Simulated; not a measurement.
Strain response of SiO2

These are results of DFT LDA, scalar-relativistic, plane waves, PAW, not measurements. Run with 420 eV cutoff, 6×6×6 k-mesh, Gaussian smearing of 0.02 eV, no spin polarisation.

Starting point, cell and atoms relaxed:

```
CELL_PARAMETERS angstrom
-4.89465 4.26668 2.54552
4.89465 -4.26668 2.54552
4.89465 4.26668 -2.54552
ATOMIC_POSITIONS crystal
Si 0.84986 0.59197 0.44111
Si 0.15086 0.40875 0.55889
Si 0.84986 0.90875 0.75789
Si 0.15086 0.09197 0.24211
O 0.92410 0.76797 0.27158
O 0.06123 0.06123 0.00000
O 0.49639 0.26797 0.34387
O 0.49639 0.65252 0.72842
O 0.12452 0.27298 0.35154
O 0.92144 0.77298 0.64846
O 0.06123 0.56123 0.50000
O 0.92410 0.15252 0.65613
```

Deformation: biaxial strain in the a-b plane, with the length and tilt of c and the atoms relaxed, all within the symmetry that the strain leaves. Energies are extrapolated to zero smearing. Stress is positive in compression, on the Cartesian axes of the cell above. Gaps are Kohn–Sham gaps over the whole zone.

Strains computed: -3.0, -1.5, +1.5 %.

(1) At which strain does the energy stand 6.8 meV/atom over the relaxed crystal with σxx = 1.46, σyy = 1.12, σzz = 1.69, σyz = 0.00, σxz = 0.00, σxy = -1.28 GPa?

Results:

(1) -3.0 %. The gap there is 5.71 eV against 5.67 unstrained.

This form isn't the usual stable structure of the compound.

Cost: 8 of the runs behind this (inputs of 12 atoms) took 18 s to 7.6 min of wall time each (median 2.9 min), on 2 threads of Arm Neoverse V1 or Intel Xeon at 2.5 GHz (Skylake/Cascade Lake). Of these: LDA single point, 18 s; LDA cell relaxation (3 runs), 6.3 to 7.6 min each. This isn't a like-for-like benchmark. The hosts were shared, so the times are rough. The program was a development build.
